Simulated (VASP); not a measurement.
Wanted: the native input for a VASP 6.6.1 run.

```
Task                   : relaxation of cell and atoms
Functional             : PBE
Potentials or basis    : VASP PAW PBE potentials, release 64 (Sc_sv, Bi_d)
Cutoff                 : 600 eV
k mesh                 : 16 × 16 × 16
Occupations            : gaussian, width 0.1 eV
Spin                   : no spin polarisation
Dipole correction      : no
Further INCAR settings : ALGO = Normal; EDIFF = 1e-06; IBRION = 2; EDIFFG = -0.01; NSW = 100; ISIF = 3
```

The structure of ScBi lies in POSCAR:

```
ScBi
1.0
    0.0000000000      3.0120973600      3.0120973600
    3.0120973600      0.0000000000      3.0120973600
    3.0120973600      3.0120973600      0.0000000000
Sc Bi
1 1
Direct
    0.5000000000      0.5000000000      0.5000000000
    0.0000000000      0.0000000000      0.0000000000
```

The cell comes from a database or a generator and needn't be the stable form of this composition.

These files were run (other wordings do the same):

INCAR

```
ALGO = Normal
EDIFF = 1E-6
EDIFFG = -0.01
ENCUT = 600
GGA = PE
IBRION = 2
ISIF = 3
ISMEAR = 0
LASPH = True
LCHARG = False
LREAL = False
LWAVE = False
NELM = 100
NSW = 100
PREC = Accurate
SIGMA = 0.1
```

KPOINTS

```
k-points
0
Gamma
  16 16 16
```

Potentials or basis: VASP PAW PBE potentials, release 64 (Sc_sv, Bi_d).

The run is started by

```sh
$ cat potpaw_PBE.64/Sc_sv/POTCAR potpaw_PBE.64/Bi_d/POTCAR > POTCAR
$ mpirun -np 1 vasp_std > vasp.out
```

It gave:

```yaml
Relaxed_volume: 27.44 Å³/atom
Relaxed_cell: a = 4.266 Å, b = 4.266 Å, c = 4.266 Å, α = 60.00°, β = 60.00°, γ = 60.00°
Space_group_after_relaxing_to_0.05_Å: Fm-3m (No. 225)
Energy_gained_by_relaxing: 0.1 meV/atom
Ionic_steps: 3
Pressure_after_relaxing: 0.0 GPa
Band_gap_on_the_k_mesh: none (metal or under the smearing width)
```

Caveat: spin-orbit coupling is left out, which moves the levels of the heavy elements.

Wall time 2.1 min on 1 thread of Intel(R) Xeon(R) 6975P-C (Granite Rapids), with other jobs on the host, peak memory 0.34 GiB.
